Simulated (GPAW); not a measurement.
Crystal: Cu3Pd.

```xyz
4
Lattice="3.6970 0.0000 0.0000 0.0000 3.6970 0.0000 0.0000 0.0000 3.6590" Properties=species:S:1:pos:R:3 pbc="T T T"
Pd    0.0000    0.0000    0.0000
Cu    1.8485    1.8485    0.0000
Cu    1.8485    0.0000    1.8295
Cu    0.0000    1.8485    1.8295
```

Base run:

* Program: GPAW 26.7.0
* Functional: PBEsol
* Potentials or basis: PAW data sets generated in the run's folder for this functional
* Cutoff: 600 eV
* Basis: pw
* k mesh: 6 × 6 × 6
* Occupations: fermi-dirac, width 0.05 eV
* Spin: no spin polarisation

Its results: pressure -2.8 GPa.

Question: The run is repeated on the same cell with these changes: functional from PBEsol to LDA; potentials or basis from PAW data sets generated in the run's folder for this functional to the program's PAW data sets (release 1.2.1) made for this functional. What comes out?

Answer: Pressure -9.4 GPa.

Caveats: with these Cu and Au data sets, volumes or pressures lay over 1.5 % or 2 GPa off other programs in two to four cells of ten.

Not every run made on this cell is shown here.

Wall times with 4 atoms in the input: LDA band structure, 2.8 min; PBEsol band structure, 3 min. They ran on one thread of Arm Neoverse V2. The times give a sense of scale, and aren't a controlled comparison. The hosts were shared with other jobs.
